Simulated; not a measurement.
# ZnSnO3: a relaxation, part 2 of 2

The task: find the equilibrium cell of ZnSnO3.

DFT LDA, scalar-relativistic, plane waves, PAW. The steps go on from the part before.

### Step 4. Full relaxation

Input file input.yaml:

```yaml
crystal:
  lattice:
    - [2.613146796, 1.5087010061, 4.6207328885]
    - [-2.613146796, 1.5087010061, 4.6207328885]
    - [0.0, -3.0174020122, 4.6207328885]
  atoms:
    - { symbol: Zn, position: [0.2843644954, 0.2843644954, 0.2843644954] }
    - { symbol: Zn, position: [0.7843644954, 0.7843644954, 0.7843644954] }
    - { symbol: Sn, position: [0.0026360157, 0.0026360157, 0.0026360157] }
    - { symbol: Sn, position: [0.5026360157, 0.5026360157, 0.5026360157] }
    - { symbol: O, position: [0.8963952416, 0.2103116145, 0.6048916329] }
    - { symbol: O, position: [0.6048916329, 0.8963952416, 0.2103116145] }
    - { symbol: O, position: [0.2103116145, 0.6048916329, 0.8963952416] }
    - { symbol: O, position: [0.1048916329, 0.7103116145, 0.3963952416] }
    - { symbol: O, position: [0.7103116145, 0.3963952416, 0.1048916329] }
    - { symbol: O, position: [0.3963952416, 0.1048916329, 0.7103116145] }
basis:
  ecutwfc: 420
kpoints:
  mp_grid: { grid: [6, 6, 6] }
hamiltonian:
  xc: lda
scf:
  occupations: { method: gaussian, width: 0.02 }
output:
  forces: true
  stress: true
  eigenvalues: true
relax:
  adjacent_minimum: "off"
  f_tol: 0.005
  max_steps: 80
  cell: { stress_tol: 0.05 }
```

Launch:

```console
dft run input.yaml --threads 2 --pin off --max-ram 5120MiB --backend cpu --events-out ev --progress --plain --runs-dir out
```

Output:

```text
Warning: RAYON_NUM_THREADS=2 ignored (pool sized by the plan → 2); use --threads N
Engine: dft, aarch64-unknown-linux-gnu
Pseudopotentials: kind: paw
Pseudopotential: Zn, paw, valence charge 12, recommended cutoff 420 eV (normal), Zn.paw
Pseudopotential: Sn, paw, valence charge 14, recommended cutoff 420 eV (normal), Sn.paw
Pseudopotential: O, paw, valence charge 6, recommended cutoff 420 eV (normal), O.paw
Functional definition: SPW92
  exchange = slater_x
  correlation = pw_c
Crystal: 10 atoms, lattice volume = 109.302 Å³
Basis set: ecut = 420 eV, 2133 PW (Γ)
Bands: 54, of which v1, the nominal top of the filled ones, is band 44 counted from 1 (43 counted from 0)
Symmetry: 6 space group operations
Space group: R3c (ITA 161), of the structure as read, at distance tolerance 4.8e-5 Å
k-points: 32 of 216 (time reversal used)
Non-local potential: Zn, projectors of the file, l = 0: 2, l = 1: 2, l = 2: 3, l = 3: 1
Non-local potential: Sn, projectors of the file, l = 0: 2, l = 1: 2, l = 2: 2, l = 3: 2
Non-local potential: O, projectors of the file, l = 0: 2, l = 1: 2, l = 2: 1
PAW form: soft (Blöchl's): semilocal exchange-correlation on the pseudo side does not see the compensation charge
PAW frozen core: Zn, regenerated for the run's functional, and the local potential with it (the file was generated under x = pbe(κ = 0.804, μ = 0.2195149727645171), c = pbe(β = 0.06672455060314922))
PAW frozen core: Sn, regenerated for the run's functional, and the local potential with it (the file was generated under x = pbe(κ = 0.804, μ = 0.2195149727645171), c = pbe(β = 0.06672455060314922))
PAW frozen core: O, regenerated for the run's functional, and the local potential with it (the file was generated under x = pbe(κ = 0.804, μ = 0.2195149727645171), c = pbe(β = 0.06672455060314922))
PAW one-centre angular grid: Zn, 590 points (default); XC on 64 Gauss nodes
PAW one-centre angular grid: Sn, 590 points (default); XC on 64 Gauss nodes
PAW one-centre angular grid: O, 110 points (default); XC on 64 Gauss nodes
Initial density: superposition of atomic densities (neutral atoms: chi_scale 0, normalization atom), corrected by the library's trained network
Initial wavefunctions: pseudopotential atomic-orbital guess
Functional: x = slater, c = lda
SCF iter   1: F=—  HF=-21584.133100 eV  |F-HF|=—  |Δ(HF+E_count)|=         —  Δρ=1.97e-2  dr2=3.46e-1  ethr=1.77e-3  ⟨swp⟩=6.2  Hψ=7117  notcnv=0  defer=3
preconditioner: auto → Resta (q_TF=auto, 2.631 Å⁻¹)  ε∞=4.9  [insulator: Δε(μ)=1.330 eV  Ē_g=16.820 eV  σ=0.020 eV  W_gap=1.00  n_scr=26 (ndim 8)  ℏωp=33.3 eV  f_vac=0.012  D(μ)=0.00/eV (n_scr^D=0)  ε∞_Penn≈4.9]
SCF iter   2: F=—  HF=-21584.034181 eV  |F-HF|=—  |Δ(HF+E_count)|=   9.89e-2  Δρ=4.69e-3  dr2=1.09e-2  ethr=3.94e-4  ⟨swp⟩=3.0  Hψ=3305  notcnv=0  defer=120
SCF iter   3: F=—  HF=-21584.030401 eV  |F-HF|=—  |Δ(HF+E_count)|=   3.78e-3  Δρ=2.22e-3  dr2=2.95e-3  ethr=1.24e-5  ⟨swp⟩=2.0  Hψ=3216  notcnv=0  defer=120
SCF iter   4: F=—  HF=-21584.029441 eV  |F-HF|=—  |Δ(HF+E_count)|=   9.60e-4  Δρ=3.75e-4  dr2=1.19e-4  ethr=3.35e-6  ⟨swp⟩=2.0  Hψ=3017  notcnv=0  defer=120
SCF iter   5: F=—  HF=-21584.029415 eV  |F-HF|=—  |Δ(HF+E_count)|=   2.58e-5  Δρ=2.33e-4  dr2=3.26e-5  ethr=1.36e-7  ⟨swp⟩=2.0  Hψ=2481  notcnv=0  defer=120
SCF iter   6: F=—  HF=-21584.029395 eV  |F-HF|=—  |Δ(HF+E_count)|=   2.01e-5  Δρ=6.53e-5  dr2=4.05e-6  ethr=3.70e-8  ⟨swp⟩=2.0  Hψ=2468  notcnv=0  defer=120
SCF iter   7: F=—  HF=-21584.029396 eV  |F-HF|=—  |Δ(HF+E_count)|=   6.04e-7  Δρ=9.41e-6  dr2=1.17e-7  ethr=4.60e-9  ⟨swp⟩=2.2  Hψ=2487  notcnv=0  defer=120
SCF iter   8: F=-21584.029396 eV  HF=-21584.029396 eV  |F-HF|=3.88e-9  |Δ(HF+E_count)|=   1.18e-8  Δρ=2.41e-6  dr2=8.46e-9  ethr=1.14e-10  ⟨swp⟩=10.8  Hψ=7649  notcnv=0
SCF 1 converged in 8 iterations: F = -21584.029396 eV  dr2 = 8.46e-9
relax step   1: F+E_penalty+E_count = -21584.02939576 eV  Δ(F+E_penalty+E_count) = +0.000e0 eV  max|allowed force component| = 3.878e-2 eV/Å  Δτ_max = 0.0000 Å  P = -0.073 GPa  Ω = 109.302 Å³  (8 SCF iters, dr2 threshold 1.00e-7 eV, accepted)
Crystal: 10 atoms, lattice volume = 109.272 Å³
Initial density: handed on by an earlier stage of this run
Initial wavefunctions: those handed on with the density
iter 1 solved again at ethr=6.71e-8 eV; its pass at ethr=3.10e-3 eV (dr2=5.90e-5 eV) is discarded
SCF iter   1: F=—  HF=-21584.029749 eV  |F-HF|=—  |Δ(HF+E_count)|=         —  Δρ=3.32e-4  dr2=6.02e-5  ethr=6.71e-8  ⟨swp⟩=2.0  Hψ=6183  notcnv=0
preconditioner: auto → Resta (q_TF=auto, 2.632 Å⁻¹)  ε∞=4.9  [insulator: Δε(μ)=1.449 eV  Ē_g=16.878 eV  σ=0.020 eV  W_gap=1.00  n_scr=26 (ndim 8)  ℏωp=33.3 eV  f_vac=0.010  D(μ)=0.00/eV (n_scr^D=0)  ε∞_Penn≈4.9]
SCF iter   2: F=—  HF=-21584.029724 eV  |F-HF|=—  |Δ(HF+E_count)|=   2.43e-5  Δρ=1.52e-4  dr2=1.18e-5  ethr=6.71e-8  ⟨swp⟩=2.2  Hψ=2281  notcnv=0
SCF iter   3: F=—  HF=-21584.029720 eV  |F-HF|=—  |Δ(HF+E_count)|=   4.36e-6  Δρ=1.87e-5  dr2=2.65e-7  ethr=1.34e-8  ⟨swp⟩=2.0  Hψ=3053  notcnv=0
SCF iter   4: F=—  HF=-21584.029720 eV  |F-HF|=—  |Δ(HF+E_count)|=   1.26e-7  Δρ=1.12e-5  dr2=8.61e-8  ethr=3.01e-10  ⟨swp⟩=2.0  Hψ=2615  notcnv=0
iter 5 did not close the SCF: its close was put off for the readings that it lacked (scf_convergence_deferred on its scf_iter line)
SCF iter   5: F=-21584.029720 eV  HF=-21584.029720 eV  |F-HF|=2.62e-8  |Δ(HF+E_count)|=   1.80e-8  Δρ=4.66e-6  dr2=1.64e-8  ethr=9.78e-11  ⟨swp⟩=2.0  Hψ=2622  notcnv=0
SCF iter   6: F=-21584.029720 eV  HF=-21584.029720 eV  |F-HF|=9.97e-10  |Δ(HF+E_count)|=   8.27e-9  Δρ=1.15e-6  dr2=1.57e-9  ethr=1.87e-11  ⟨swp⟩=3.0  Hψ=5371  notcnv=0
SCF 2 converged in 6 iterations: F = -21584.029720 eV  dr2 = 1.57e-9
relax step   2: F+E_penalty+E_count = -21584.02972020 eV  Δ(F+E_penalty+E_count) = -3.244e-4 eV  max|allowed force component| = 1.858e-2 eV/Å  Δτ_max = 0.0016 Å  P = -0.010 GPa  Ω = 109.272 Å³  energy of the carried Pulay correction = +2.050e-4 eV  (6 SCF iters, dr2 threshold 9.40e-8 eV, accepted)
Crystal: 10 atoms, lattice volume = 109.266 Å³
iter 1 solved again at ethr=5.00e-8 eV; its pass at ethr=3.10e-3 eV (dr2=4.40e-5 eV) is discarded
SCF iter   1: F=—  HF=-21584.029836 eV  |F-HF|=—  |Δ(HF+E_count)|=         —  Δρ=2.68e-4  dr2=4.42e-5  ethr=5.00e-8  ⟨swp⟩=2.0  Hψ=6656  notcnv=0
preconditioner: auto → Resta (q_TF=auto, 2.632 Å⁻¹)  ε∞=4.9  [insulator: Δε(μ)=1.449 eV  Ē_g=16.881 eV  σ=0.020 eV  W_gap=1.00  n_scr=26 (ndim 8)  ℏωp=33.3 eV  f_vac=0.010  D(μ)=0.00/eV (n_scr^D=0)  ε∞_Penn≈4.9]
SCF iter   2: F=—  HF=-21584.029822 eV  |F-HF|=—  |Δ(HF+E_count)|=   1.43e-5  Δρ=1.17e-4  dr2=7.85e-6  ethr=5.00e-8  ⟨swp⟩=2.8  Hψ=2720  notcnv=0
SCF iter   3: F=—  HF=-21584.029810 eV  |F-HF|=—  |Δ(HF+E_count)|=   1.17e-5  Δρ=1.83e-5  dr2=2.17e-7  ethr=8.92e-9  ⟨swp⟩=2.0  Hψ=2907  notcnv=0
SCF iter   4: F=—  HF=-21584.029810 eV  |F-HF|=—  |Δ(HF+E_count)|=   7.45e-8  Δρ=1.08e-5  dr2=7.53e-8  ethr=2.45e-11  ⟨swp⟩=7.4  Hψ=8333  notcnv=0
SCF iter   5: F=-21584.029810 eV  HF=-21584.029810 eV  |F-HF|=6.07e-9  |Δ(HF+E_count)|=   2.29e-8  Δρ=3.89e-6  dr2=1.64e-8  ethr=2.45e-11  ⟨swp⟩=3.1  Hψ=6570  notcnv=0
SCF 3 converged in 5 iterations: F = -21584.029810 eV  dr2 = 1.64e-8
relax step   3: F+E_penalty+E_count = -21584.02981031 eV  Δ(F+E_penalty+E_count) = -9.011e-5 eV  max|allowed force component| = 6.798e-3 eV/Å  Δτ_max = 0.0013 Å  P = +0.020 GPa  Ω = 109.266 Å³  energy of the carried Pulay correction = +2.482e-4 eV  (5 SCF iters, dr2 threshold 2.16e-8 eV, accepted)
Crystal: 10 atoms, lattice volume = 109.276 Å³
iter 1 solved again at ethr=2.77e-9 eV; its pass at ethr=3.10e-3 eV (dr2=2.44e-6 eV) is discarded
SCF iter   1: F=—  HF=-21584.029756 eV  |F-HF|=—  |Δ(HF+E_count)|=         —  Δρ=6.68e-5  dr2=2.55e-6  ethr=2.77e-9  ⟨swp⟩=2.0  Hψ=6401  notcnv=0
preconditioner: auto → Resta (q_TF=auto, 2.632 Å⁻¹)  ε∞=4.9  [insulator: Δε(μ)=1.448 eV  Ē_g=16.880 eV  σ=0.020 eV  W_gap=1.00  n_scr=26 (ndim 8)  ℏωp=33.3 eV  f_vac=0.010  D(μ)=0.00/eV (n_scr^D=0)  ε∞_Penn≈4.9]
SCF iter   2: F=—  HF=-21584.029755 eV  |F-HF|=—  |Δ(HF+E_count)|=   9.64e-7  Δρ=3.00e-5  dr2=4.93e-7  ethr=2.77e-9  ⟨swp⟩=2.9  Hψ=2897  notcnv=0
SCF iter   3: F=—  HF=-21584.029755 eV  |F-HF|=—  |Δ(HF+E_count)|=   1.88e-7  Δρ=6.55e-6  dr2=3.15e-8  ethr=5.60e-10  ⟨swp⟩=2.0  Hψ=2555  notcnv=0
SCF iter   4: F=-21584.029755 eV  HF=-21584.029755 eV  |F-HF|=7.79e-10  |Δ(HF+E_count)|=  7.64e-10  Δρ=1.92e-6  dr2=2.23e-9  ethr=3.28e-12  ⟨swp⟩=3.7  Hψ=7391  notcnv=0
SCF 4 converged in 4 iterations: F = -21584.029755 eV  dr2 = 2.23e-9
relax step   4: F+E_penalty+E_count = -21584.02975475 eV  Δ(F+E_penalty+E_count) = +5.556e-5 eV  max|allowed force component| = 4.767e-3 eV/Å  Δτ_max = 0.0004 Å  P = -0.003 GPa  Ω = 109.276 Å³  energy of the carried Pulay correction = +1.819e-4 eV  (4 SCF iters, dr2 threshold 2.89e-9 eV, accepted)
Initial wavefunctions: pseudopotential atomic-orbital guess (no wavefunctions were taken with the density)
iter 1 solved again at ethr=6.10e-8 eV; its pass at ethr=3.10e-3 eV (dr2=5.37e-5 eV) is discarded
SCF iter   1: F=—  HF=-21584.029633 eV  |F-HF|=—  |Δ(HF+E_count)|=         —  Δρ=2.81e-6  dr2=3.03e-9  ethr=6.10e-8  ⟨swp⟩=3.8  Hψ=12072  notcnv=0
eigensolver tolerance schedule: the retry pair's looser diagonalisation over-reported the residual by 17717.61 of it (diagonalisation noise at 0.54 of the residual, at the tolerance the schedule requests for it); recorded, not acted on — ethr = c·dr2/N_el stays at c = 1.0e-1
SCF iter   2: F=—  HF=-21584.029635 eV  |F-HF|=—  |Δ(HF+E_count)|=   2.60e-6  Δρ=1.53e-6  dr2=9.76e-10  ethr=3.44e-12  ⟨swp⟩=3.8  Hψ=4679  notcnv=0
SCF iter   3: F=—  HF=-21584.029635 eV  |F-HF|=—  |Δ(HF+E_count)|=  4.69e-10  Δρ=5.62e-7  dr2=2.21e-10  ethr=1.11e-12  ⟨swp⟩=2.0  Hψ=2956  notcnv=0
SCF iter   4: F=-21584.029635 eV  HF=-21584.029635 eV  |F-HF|=2.18e-11  |Δ(HF+E_count)|=  6.91e-11  Δρ=1.78e-7  dr2=2.42e-11  ethr=1.00e-12  ⟨swp⟩=5.5  Hψ=6099  notcnv=0
SCF 5 converged in 4 iterations: F = -21584.029635 eV  dr2 = 2.42e-11
relax step   5: F+E_penalty+E_count = -21584.02963539 eV  Δ(F+E_penalty+E_count) = +1.194e-4 eV  max|allowed force component| = 4.747e-3 eV/Å  Δτ_max = 0.0000 Å  P = -0.006 GPa  Ω = 109.276 Å³  stress off target by 1.83e-2 GPa  SCF on the basis re-selected at this cell (its energy is not comparable with the rows above)  (4 SCF iters)
basis re-selected at this cell: Δ(F+E_penalty+E_count) = +1.194e-4 eV, ΔP = -0.002 GPa vs the last step (what re-selecting the basis moved, of the pressure what is left beyond the Pulay correction that the steps carried, after the strain that the cell walked since its last selection, with what the two solves' SCF thresholds leave and, on support functions, any second-order correction that the steps lacked; it is no measure of the basis error at this ecutwfc). This SCF's stress stands 1.83e-2 GPa from its target on what of the cell is left free (relax.cell.stress_tol is 5.00e-2 GPa) and its largest allowed force component is 4.75e-3 eV/Å (relax.f_tol is 5.00e-3 eV/Å): within both
SCF converged after 4 iterations
Free energy (F): -21584.029635 eV
Harris-Foulkes:  -21584.029635 eV  (|F-HF|=2.18e-11)
Internal energy: -21584.029635 eV  (E = F + TS)
E sigma→0 (E₀):  -21584.029635 eV
Fermi energy:    10.105917 eV
--- Per-component energies (eV) ---
  E_band       = 35.865415
  E_kinetic    = 1695.056799
  E_local      = -6325.502887  (includes V_loc(G=0)·N_el)
  E_nonlocal   = 1497.405547
  E_hartree    = 2903.859592
  E_xc         = -1457.683206
  E_vxc        = -857.671640  (∫ρ·V_xc dr)
  E_paw        = -12419.323018  (= ΣΔE_a)
  E_vpaw       = -1781.156182  (= ΣTr[D̂ρ^β])
  E_aug_tail   = 0.014343  (compensation charges beyond the density's cutoff)
  E_ewald      = -7482.402414
  E_core_change = 4.545608  (= ΣΔE_core)
  E_smearing   = -0.000000  (= −TS)
  E_closure    = 0.000000  (closes the sum)
  Σ components = -21584.029635   (vs F -21584.029635, Δ=0.00e0)
--- Forces (eV/Å), atoms counted from 1 ---
  atom   1  Zn     0.00000000     0.00000000     0.00460891
  atom   2  Zn    -0.00000000     0.00000000     0.00460891
  atom   3  Sn    -0.00000000     0.00000000     0.00474616
  atom   4  Sn     0.00000000     0.00000000     0.00474616
  atom   5  O     -0.00056871    -0.00090188    -0.00311900
  atom   6  O      0.00106541    -0.00004158    -0.00311900
  atom   7  O     -0.00049670     0.00094346    -0.00311900
  atom   8  O      0.00049670     0.00094346    -0.00311900
  atom   9  O      0.00056871    -0.00090188    -0.00311900
  atom  10  O     -0.00106541    -0.00004158    -0.00311900
  max |Σ_I F_I| component: 3.84e-6 eV/Å
--- Stress (GPa, compression-positive) ---
        0.000836       0.000000      -0.000000
        0.000000       0.000836       0.000000
       -0.000000       0.000000      -0.018341
  P = ⅓ Tr σ = -0.0056 GPa (-0.056 kbar)
--- Band table (eV; the first three rows and the last of 32) ---
  k-point 0: bands = ["-11.2856", "-11.2856", "-10.5919", "-10.5919", "-10.4848", "-10.4378", "-10.4378", "-10.3786", "-10.3457", "-10.3457", "-9.3302", "-7.3486", "-7.3406", "-7.3406", "-5.8371", "-5.8371", "0.7658", "3.3945", "3.3945", "4.0672", "4.2952", "4.2952", "4.3605", "4.9244", "4.9519", "4.9519", "5.1013", "5.1013", "5.3153", "5.3366", "5.3366", "5.8321", "6.0063", "6.3553", "6.3553", "8.1293", "8.1293", "8.4943", "8.4943", "8.7294", "8.7583", "8.7583", "9.3819", "9.3819", "10.8298", "14.9686", "15.6964", "17.0757", "17.8598", "17.8598", "18.4448", "18.9490", "20.2047", "20.2047"]
  k-point 1: bands = ["-11.2515", "-11.2505", "-10.6634", "-10.6547", "-10.4644", "-10.4323", "-10.4282", "-10.3824", "-10.3540", "-10.3521", "-9.2110", "-7.4883", "-7.2535", "-7.2337", "-5.9722", "-5.9339", "0.9213", "3.0889", "3.5066", "4.0627", "4.2016", "4.3521", "4.3768", "4.7000", "4.7487", "4.9927", "5.1836", "5.1842", "5.3759", "5.5627", "5.5943", "5.9864", "6.1878", "6.5929", "6.7110", "7.5176", "7.9666", "8.0397", "8.3735", "8.5220", "8.7738", "8.9093", "9.2166", "9.3177", "11.6341", "15.2269", "15.5453", "16.7015", "17.5541", "17.9903", "18.7537", "18.8881", "20.0140", "20.1825"]
  k-point 2: bands = ["-11.1510", "-11.1491", "-10.8179", "-10.8094", "-10.4388", "-10.4170", "-10.4112", "-10.3939", "-10.3720", "-10.3670", "-8.8724", "-7.8719", "-7.0176", "-6.9489", "-6.2982", "-6.1993", "1.3418", "2.4946", "3.8037", "4.0551", "4.0603", "4.3455", "4.4427", "4.7391", "4.8252", "4.9296", "5.2000", "5.2446", "5.4477", "5.5648", "5.8677", "6.2891", "6.3997", "6.8341", "7.1564", "7.2396", "7.6076", "7.6439", "8.1673", "8.2313", "8.7173", "8.8002", "9.0842", "9.1921", "12.9182", "14.9117", "15.4635", "16.6195", "17.1821", "17.8541", "18.8143", "19.2513", "19.8684", "19.8880"]
  k-point 31: bands = ["-10.9841", "-10.9841", "-10.9841", "-10.9841", "-10.4424", "-10.4424", "-10.3888", "-10.3888", "-10.3888", "-10.3888", "-8.4557", "-8.4557", "-6.5902", "-6.5902", "-6.5902", "-6.5902", "2.4226", "2.4226", "4.2036", "4.2036", "4.2036", "4.2036", "4.4414", "4.4414", "4.8264", "4.8264", "4.8264", "4.8264", "6.0335", "6.0335", "6.0548", "6.0548", "6.0548", "6.0548", "6.7648", "6.7648", "7.7507", "7.7507", "7.7507", "7.7507", "9.0722", "9.0722", "9.0722", "9.0722", "13.8221", "13.8221", "16.5910", "16.5910", "17.9144", "17.9144", "19.2727", "19.2727", "19.2727", "19.2727"]
--- Relaxed structure (4 steps of the walk, 4 accepted, 1 SCFs on fresh bases) ---
  F+E_penalty+E_count = -21584.02963539 eV   max|allowed force component| = 4.747e-3 eV/Å   (the final SCF, on the basis selected at the relaxed cell)
  cell:  # Å, volume = 109.2755 Å³
    - [2.6128076583921374, 1.508505204913416, 4.620802642005553]
    - [-2.6128076583921374, 1.508505204913416, 4.620802642005553]
    - [2.898439827226391e-20, -3.0170104098268324, 4.620802642005553]
  atoms:
    - { symbol: Zn, position: [0.28459285133154655, 0.28459285133154655, 0.2845928513315465] }
    - { symbol: Zn, position: [0.7845928513315465, 0.7845928513315465, 0.7845928513315465] }
    - { symbol: Sn, position: [0.002432043794564269, 0.002432043794564269, 0.002432043794564269] }
    - { symbol: Sn, position: [0.5024320437945643, 0.5024320437945643, 0.5024320437945642] }
    - { symbol: O, position: [0.89635775845246, 0.21040618950153078, 0.604810157019898] }
    - { symbol: O, position: [0.6048101570198982, 0.89635775845246, 0.21040618950153067] }
    - { symbol: O, position: [0.21040618950153078, 0.604810157019898, 0.89635775845246] }
    - { symbol: O, position: [0.10481015701989815, 0.7104061895015308, 0.3963577584524602] }
    - { symbol: O, position: [0.7104061895015308, 0.3963577584524602, 0.1048101570198981] }
    - { symbol: O, position: [0.39635775845246013, 0.10481015701989799, 0.7104061895015308] }
```

Run time: 60 s. Hardware: 2 threads of Arm Neoverse V1, shared host; peak memory 0.46 GiB.

The steps of the relaxation:

| step | E - E(step 1) (eV/cell) | largest force component (eV/Å) | pressure (GPa) | volume (Å³) |
| --- | --- | --- | --- | --- |
| 1 | 0.0000 | 0.0388 | -0.07 | 109.30 |
| 2 | -0.0003 | 0.0186 | -0.01 | 109.27 |
| 3 | -0.0004 | 0.0068 | 0.02 | 109.27 |
| 4 | -0.0004 | 0.0048 | 0.00 | 109.28 |
| 5 | -0.0002 | 0.0047 | -0.01 | 109.28 |

Step 1 is the start. Step 5 repeats the geometry before it on a plane-wave basis chosen anew for that cell, so its energy need not be comparable with the rows above.

Lengths and angles in the start's conventional setting:

|  | before | after | change |
| --- | --- | --- | --- |
| a (Å) | 5.226 | 5.226 | 0.0 % |
| b (Å) | 5.226 | 5.226 | 0.0 % |
| c (Å) | 13.862 | 13.862 | 0.0 % |
| volume (Å³/atom) | 10.93 | 10.93 | 0.0 % |
| shortest distance (Å) | 1.967 | 1.968 | 0.0 % |
| space group (0.01 Å) | R3c | R3c | same |

Forces and stress were held to the start's 6 operations: a distortion of lower symmetry was not tested.

### Step 5. Outcome

The summary covers parts 1 to 2. Changes of volume or cell count from the first structure of part 1.

```
                                                               quantity                                                                        value
                                            relaxed cell (conventional)  a = 5.226 Å, b = 5.226 Å, c = 13.862 Å, α = 90.00°, β = 90.00°, γ = 120.00°
                                                   space group (0.01 Å)                                                                R3c (No. 161)
                                                                 volume                                                                10.93 Å³/atom
formation energy (elements from runs with the same settings, not shown)                                                                -1.83 eV/atom
                                                        gap on the mesh                                                                      1.45 eV
```

What this shows: The cell shrank by 7.1 % in volume on relaxing.

These are semilocal Kohn-Sham gaps, which aren't the measured quantity. Such gaps usually fall short of the measured ones.
